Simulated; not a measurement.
Two states of Sr$_{2}$MnO$_{4}$

```
Sr Mn O
1.0
    -1.89901    1.89901    6.26618
     1.89901   -1.89901    6.26618
     3.79802    3.79802  -12.53236
Sr Mn O
4 2 8
Direct
  0.35600 0.35600 0.00000
  0.35600 0.35600 0.50000
  0.64400 0.64400 0.00000
  0.64400 0.64400 0.50000
  0.00000 0.00000 0.00000
  0.00000 0.00000 0.50000
  0.50000 0.00000 0.25000
  0.50000 0.00000 0.75000
  0.00000 0.50000 0.25000
  0.00000 0.50000 0.75000
  0.15700 0.15700 0.00000
  0.15700 0.15700 0.50000
  0.84300 0.84300 0.00000
  0.84300 0.84300 0.50000
```

Level: PBE, with U = 5.89 eV and J = 0.43 eV on Mn d (all-electron-ortho-atomic projectors); 420 eV; 5×5×5 Γ-centred mesh; fermi-dirac occupations (width 0.1 eV); the program, fixed geometry.

State A: Mn5 up, Mn6 down (collinear spin). State B: Mn5 up, Mn6 up (collinear spin).

Problem. Which state is lower, and how do they differ?

Solution. State A is lower by 6.4 meV an atom at zero smearing; in free energy at this smearing B lies +4.2 meV an atom from A. So small a gap isn't resolved on this mesh where a state is a metal.

```tsv
state	free energy (meV/atom)	largest moment in a small sphere (μB)	net moment (μB/cell)	gap on mesh (eV)	pressure (GPa)	largest force (eV/Å)
A	0.0	2.72	0.00	0.74	3.7	0.14
B	4.2	2.81	6.08	metal	4.8	0.09
```

Origin: a database entry at a rescaled volume. Caveats: another magnetic order, which this cell may not hold, can open a gap; the k mesh is coarse if the cell is a metal.

Timing: of two timed runs behind this (inputs of 14 atoms), the shorter needed 95 s of wall time and the longer 1.9 min, on 2 threads (processor not recorded). The program was a development build.
